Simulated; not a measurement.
Crystal: Bi2Se3 (Paraguanajuatite).

```
CELL_PARAMETERS angstrom
2.07150 1.19598 9.54533
-2.07150 1.19598 9.54533
0.00000 -2.39196 9.54533
ATOMIC_POSITIONS crystal
Bi 0.59920 0.59920 0.59920
Bi 0.40080 0.40080 0.40080
Se 0.78830 0.78830 0.78830
Se 0.21170 0.21170 0.21170
Se 0.00000 0.00000 0.00000
```

Base run:

| Item | Value |
| --- | --- |
| Program | unnamed code |
| Functional | r2SCAN |
| Potentials or basis | all-electron LAPW, scalar-relativistic |
| Cutoff | 207 eV (chosen from the basis error) |
| Basis error allowed | 0.002 eV/atom |
| k mesh | 8 × 8 × 8 |
| Occupations | fermi-dirac, width 0.05 eV |
| Spin | no spin polarisation |

Its results: band gap on the k mesh 0.49 eV, direct; pressure 1.4 GPa; largest force 0.079 eV/Å.

After a change of settings the same cell gave: band gap on the k mesh 0.22 eV, direct; pressure 2.6 GPa; largest force 0.160 eV/Å. Which change was it?
A. functional from r2SCAN to RPBE
B. functional from r2SCAN to PBE
C. functional from r2SCAN to revPBE
D. functional from r2SCAN to PBEsol

B.

r2SCAN gives the wider gap, since meta-GGAs in the generalised Kohn-Sham scheme recover part of the derivative discontinuity.

Caveats: spin-orbit coupling is left out, which as a rule narrows the gap of such compounds by several tenths of an eV.

Cost: 7 timed runs behind this (inputs of 5 atoms) took 31 to 60 s of wall time each (median 33 s), on 4 threads of AMD EPYC 7R43 (Zen 3). Among them: revPBE band structure, 31 s; RPBE band structure, 32 s; PBE single point, 33 s; r2SCAN band structure, 37 s; PBEsol band structure, 43 s. This isn't a like-for-like benchmark. The hosts were shared, and the program was a development build.
